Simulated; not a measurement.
## Relaxation of MnAl

Level of theory: DFT PBE, scalar-relativistic, plane waves, PAW. Run with 420 eV cutoff, 16×16×12 k-mesh, Gaussian smearing of 0.10 eV, collinear spin.

What was changed in MnGa: Ga → Al on all its sites, cell and atoms relaxed.

Command:

```bash
dft run input.yaml --threads 1 --pin off --max-ram 1331MiB --backend cpu --events-out ev --progress --plain --runs-dir out
```

Input:

```yaml
crystal:
  lattice:
    - [2.6980996084, 0.0, 0.0]
    - [0.0, 2.6980996084, 0.0]
    - [0.0, 0.0, 3.6620379204]
  atoms:
    - { symbol: Mn, position: [0.5, 0.5, 0.5], spin: 2.66 }
    - { symbol: Al, position: [0.0, 0.0, 0.0] }
basis:
  ecutwfc: 420
kpoints:
  mp_grid: { grid: [16, 16, 12] }
hamiltonian:
  xc: pbe
scf:
  occupations: { method: gaussian, width: 0.1 }
output:
  forces: true
  stress: true
  eigenvalues: true
  populations: true
  write_density: true
  write_potential: true
  elf: true
  volumetric_format: npy
magnetization:
  spin_polarized: true
relax:
  adjacent_minimum: "off"
  f_tol: 0.01
  max_steps: 60
  cell: { stress_tol: 0.1 }
```

F is the free energy. Steps run on the plane waves of an earlier cell, but the last one, and at times one on the way, on a freshly chosen basis, so a repeated geometry can differ a little in energy.

Steps:

```
step F − F(1) (eV) largest force component (eV/Å) V (Å³/atom) P (GPa)
   1         0.0000                           0.000       13.329     0.15
   2        -0.0108                           0.000       13.348    -0.50
   3        -0.0156                           0.000       13.039     1.78
   4        -0.0173                           0.000       13.234    -0.25
   5        -0.0174                           0.000       13.212     0.00
   6        -0.0174                           0.000       13.212     0.01
```

Relaxed structure:

```xyz
2
Lattice="2.7519 0.0000 0.0000 0.0000 2.7519 0.0000 0.0000 0.0000 3.4892" Properties=species:S:1:pos:R:3 pbc="T T T"
Mn    1.3760    1.3760    1.7446
Al    0.0000    0.0000    0.0000
```

Symmetry: P4/mmm, No. 123, tetragonal system. Conventional cell: a = 2.752 Å, b = 2.752 Å, c = 3.489 Å, α = 90.00°, β = 90.00°, γ = 90.00°. Mn (site symmetry 4/mmm) has 8 Al at 2.61 Å and 4 Mn at 2.75 Å as nearest neighbours. Al (site symmetry 4/mmm) has 8 Mn at 2.61 Å and 4 Al at 2.75 Å as nearest neighbours.

The run converged. The run took about 60 core-seconds.